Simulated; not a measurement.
Input and command of a calculation (plane waves; scalar-relativistic PAW potentials unless the input names others):

```yaml
crystal:
  lattice:
    - [-4.5481927936, 4.5481927936, -4.5481927936]
    - [4.5481927936, -4.5481927936, -4.5481927936]
    - [-4.5481927936, -4.5481927936, 4.5481927936]
  atoms:
    - { symbol: Ni, position: [0.0, 0.25, 0.75], spin: 2.0 }
    - { symbol: B, position: [0.7475347542, 0.25, 1.0029270879] }
    - { symbol: B, position: [0.5, 0.25, 0.25] }
    - { symbol: B, position: [0.2529270879, -0.0024652458, 0.75] }
    - { symbol: B, position: [0.2529270879, 0.25, 0.4975347542] }
    - { symbol: B, position: [1.0, 0.9975347542, 1.0029270879] }
    - { symbol: B, position: [0.7470729121, -0.0029270879, 0.2446076662] }
    - { symbol: B, position: [0.5, 0.75, 0.75] }
    - { symbol: B, position: [0.4946076662, -0.0029270879, 0.4970729121] }
    - { symbol: B, position: [0.2524652458, 0.7553923338, 1.0024652458] }
    - { symbol: B, position: [0.0, 0.75, 0.25] }
    - { symbol: B, position: [0.7475347542, 0.5029270879, 0.75] }
    - { symbol: B, position: [0.7470729121, 0.7446076662, 0.4970729121] }
    - { symbol: B, position: [0.5053923338, 0.5024652458, 1.0024652458] }
    - { symbol: B, position: [0.2524652458, 0.5024652458, 0.2553923338] }
    - { symbol: B, position: [0.0, 0.5029270879, 0.4975347542] }
    - { symbol: P, position: [0.0, 0.5203396023, 0.75] }
    - { symbol: P, position: [0.7532913356, 0.501646831, 0.001646831] }
    - { symbol: P, position: [0.4983554954, 0.4967086644, 0.2483554954] }
    - { symbol: P, position: [0.2703396023, 0.25, 0.75] }
    - { symbol: P, position: [0.251646831, 0.501646831, 0.5032913356] }
    - { symbol: P, position: [0.0, 0.25, 0.0203396023] }
    - { symbol: P, position: [0.748353169, 0.25, 0.2516445046] }
    - { symbol: P, position: [0.5016445046, -0.001646831, 0.75] }
    - { symbol: P, position: [0.5016445046, 0.25, 0.498353169] }
    - { symbol: P, position: [0.251646831, 0.0032913356, 0.001646831] }
    - { symbol: P, position: [0.0, -0.001646831, 0.2516445046] }
    - { symbol: P, position: [0.748353169, 0.7516445046, 0.75] }
    - { symbol: P, position: [0.7296603977, -0.0203396023, 0.4796603977] }
    - { symbol: P, position: [0.4983554954, 0.7483554954, -0.0032913356] }
    - { symbol: P, position: [0.2467086644, 0.7483554954, 0.2483554954] }
    - { symbol: P, position: [0.0, 0.7516445046, 0.498353169] }
  host:
    lattice:
      - [0.0, 2.2740963968, 2.2740963968]
      - [2.2740963968, 0.0, 2.2740963968]
      - [2.2740963968, 2.2740963968, 0.0]
    atoms:
      - { symbol: B, position: [0.0, 0.0, 0.0] }
      - { symbol: P, position: [0.25, 0.25, 0.25] }
total_charge: -1
basis:
  ecutwfc: 420
  xc_grid: 2
kpoints:
  mp_grid: { grid: [2, 2, 2], shift: [0.5, 0.5, 0.5] }
hamiltonian:
  xc: pbe
scf:
  occupations: { method: gaussian, width: 0.01 }
  max_iter: 75
output:
  forces: true
  eigenvalues: true
magnetization:
  spin_polarized: true
relax:
  adjacent_minimum: "off"
  f_tol: 0.025
  max_steps: 45
  max_displacement: 5.0
```

```bash
dft run input.yaml --threads 4 --pin off --max-ram 6144MiB --backend cpu --events-out ev --progress --plain --runs-dir out
```

Abridged log:
```
The last accepted step is kept in <dir> (removed where the run ends without a failure and the disk answers)
Pseudopotentials: kind: paw
Pseudopotential: Ni, paw, valence charge 18, recommended cutoff 420 eV (normal)
Pseudopotential: B, paw, valence charge 3, recommended cutoff 420 eV (normal)
Pseudopotential: P, paw, valence charge 5, recommended cutoff 420 eV (normal)
Functional definition: PBE
Crystal: 32 atoms, lattice volume = 376.337 Å³
Basis set: ecut = 420 eV, 7395 PW (Γ), exchange–correlation on 108×108×108 points (8 copies of the dense FFT grid, shifted against one another)
Bands: 105, of which v1, the nominal top of the filled ones, is band 72 counted from 1 (71 counted from 0)
Symmetry: 24 space group operations
Space group: I-43m (ITA 217), of the structure as read, at distance tolerance 7.2e-5 Å
Magnetic group: BNS 217.78 (UNI 1580), of the structure as read, at distance tolerance 7.2e-5 Å
k-points: 2 of 8 (time reversal used)
Initial density: superposition of atomic densities (chi_scale 0.1, normalization cell)
Starting moments: Σ|m| = 2 μB on 1 of 32 sites
Initial wavefunctions: pseudopotential atomic-orbital guess
Functional: x = pbe(κ = 0.804, μ = 0.21951497), c = pbe(β = 0.06672455)
SCF iter   1: F=—  HF=-20281.324712 eV  |F-HF|=—  |Δ(HF+E_count)|=         —  Δρ=5.72e-2 (↑5.72e-2 ↓4.96e-2) dr2=4.20e1  dr2_m=2.70e-1  M=2.000 μB ∫|m|=2.135 μB  β_m=0.30  ethr=3.10e-3  ⟨swp⟩=7.8  Hψ=2176  notcnv=0  defer=16
Mixer restart at iter 1: flushing history
spin=Collinear: Resta preconditioning applied to the charge; magnetization (m = ρ↑ − ρ↓) channel mixes plain (no charge-response kernel on spin).
SCF iter   2: F=—  HF=-20271.971640 eV  |F-HF|=—  |Δ(HF+E_count)|=    9.35e0  Δρ=3.88e-2 (↑2.97e-2 ↓3.88e-2) dr2=1.46e1  dr2_m=6.14e-1  M=2.000 μB ∫|m|=2.021 μB  β_m=0.39  ethr=3.10e-3  ⟨swp⟩=3.2  Hψ=848  notcnv=0  defer=106
SCF iter   3: F=—  HF=-20270.658152 eV  |F-HF|=—  |Δ(HF+E_count)|=    1.31e0  Δρ=2.37e-2 (↑2.37e-2 ↓1.83e-2) dr2=4.92e0  dr2_m=3.25e-1  M=2.000 μB ∫|m|=2.027 μB  β_m=0.54  ethr=3.10e-3  ⟨swp⟩=2.2  Hψ=801  notcnv=0  defer=106
SCF iter   4: F=—  HF=-20269.928467 eV  |F-HF|=—  |Δ(HF+E_count)|=   7.30e-1  Δρ=2.03e-2 (↑4.12e-3 ↓2.03e-2) dr2=1.69e0  dr2_m=3.50e-1  M=2.000 μB ∫|m|=2.010 μB  β_m=0.75  ethr=3.10e-3  ⟨swp⟩=3.0  Hψ=767  notcnv=0  defer=106
SCF iter   5: F=—  HF=-20270.220576 eV  |F-HF|=—  |Δ(HF+E_count)|=   2.92e-1  Δρ=4.29e-3 (↑1.22e-3 ↓4.29e-3) dr2=6.09e-2  dr2_m=1.96e-2  M=2.000 μB ∫|m|=2.008 μB  β_m=0.82  ethr=1.18e-3  ⟨swp⟩=2.2  Hψ=587  notcnv=0  defer=106
SCF iter   6: F=—  HF=-20270.224035 eV  |F-HF|=—  |Δ(HF+E_count)|=         —  Δρ=2.63e-3 (↑2.63e-3 ↓2.25e-3) dr2=6.54e-2  dr2_m=1.78e-4  M=2.000 μB ∫|m|=2.008 μB  β_m=0.82  ethr=4.23e-5  ⟨swp⟩=2.8  Hψ=807  notcnv=0  defer=106
   ...
  atom  19  P      0.00675143    -0.00118445    -0.00118445
  atom  20  P     -0.01169033     0.01169033    -0.01169033
  atom  21  P      0.00118445     0.00118445     0.00675143
  atom  22  P     -0.01169033    -0.01169033     0.01169033
  atom  23  P     -0.00675143     0.00118445    -0.00118445
  atom  24  P      0.00118445    -0.00118445    -0.00675143
  atom  25  P     -0.00675143    -0.00118445     0.00118445
  atom  26  P      0.00675143     0.00118445     0.00118445
  atom  27  P      0.00118445    -0.00675143    -0.00118445
  atom  28  P     -0.00118445     0.00118445    -0.00675143
  atom  29  P      0.01169033     0.01169033     0.01169033
  atom  30  P     -0.00118445    -0.00118445     0.00675143
  atom  31  P     -0.00118445     0.00675143    -0.00118445
  atom  32  P     -0.00118445    -0.00675143     0.00118445
--- Relaxed structure (3 steps of the walk, 3 accepted, 0 SCFs on fresh bases) ---
  F+E_penalty+E_count = -20270.24291693 eV   max|allowed force component| = 1.169e-2 eV/Å
  atoms:
    - { symbol: Ni, position: [0.0, 0.25, 0.75] }
    - { symbol: B, position: [0.74867758, 0.25000000, 1.00417143] }
    - { symbol: B, position: [0.5, 0.25, 0.25] }
    - { symbol: B, position: [0.25417143, -0.00132241, 0.75000000] }
    - { symbol: B, position: [0.25417143, 0.25, 0.49867758] }
    - { symbol: B, position: [1.0, 0.99867758, 1.00417143] }
    - { symbol: B, position: [0.74582856, -0.00417143, 0.24450615] }
    - { symbol: B, position: [0.5, 0.75, 0.75] }
    - { symbol: B, position: [0.49450615, -0.00417143, 0.49582856] }
    - { symbol: B, position: [0.25132241, 0.75549384, 1.00132241] }
    - { symbol: B, position: [0.0, 0.75, 0.25] }
    - { symbol: B, position: [0.74867758, 0.50417143, 0.75] }
    - { symbol: B, position: [0.74582856, 0.74450615, 0.49582856] }
    - { symbol: B, position: [0.50549384, 0.50132241, 1.00132241] }
    - { symbol: B, position: [0.25132241, 0.50132241, 0.25549384] }
    - { symbol: B, position: [0.0, 0.50417143, 0.49867758] }
    - { symbol: P, position: [0.0, 0.51821523, 0.75000000] }
    - { symbol: P, position: [0.75350730, 0.50159713, 0.00159713] }
    - { symbol: P, position: [0.49808983, 0.49649269, 0.24808983] }
    - { symbol: P, position: [0.26821523, 0.25000000, 0.75000000] }
    - { symbol: P, position: [0.25159713, 0.50159713, 0.50350730] }
    - { symbol: P, position: [0.0, 0.25, 0.01821523] }
    - { symbol: P, position: [0.74840286, 0.25000000, 0.25191016] }
    - { symbol: P, position: [0.50191016, -0.00159713, 0.75000000] }
    - { symbol: P, position: [0.50191016, 0.25, 0.49840286] }
    - { symbol: P, position: [0.25159713, 0.00350730, 0.00159713] }
    - { symbol: P, position: [0.0, -0.00159713, 0.25191016] }
    - { symbol: P, position: [0.74840286, 0.75191016, 0.75000000] }
    - { symbol: P, position: [0.73178476, -0.01821523, 0.48178476] }
    - { symbol: P, position: [0.49808983, 0.74808983, -0.00350730] }
    - { symbol: P, position: [0.24649269, 0.74808983, 0.24808983] }
    - { symbol: P, position: [0.0, 0.75191016, 0.49840286] }
```

One setting here is unusual or wrong in general: relaxation steps far too long (relax.max_displacement: not typed → 5.0). For this cell it did little harm to the result: the run converged in 28 SCF iterations over all its steps (reference: 28) with an energy at zero smearing within 0.01 meV/atom of the reference's, largest force 0.020 eV/Å, no gap on the mesh. A reference run from the same start on usual settings converged, and the end of its own relaxation has largest force 0.020 eV/Å, no gap on the mesh.

It took 32 s on 4 threads of Arm Neoverse V1, on a shared host, peak memory 1.1 GiB.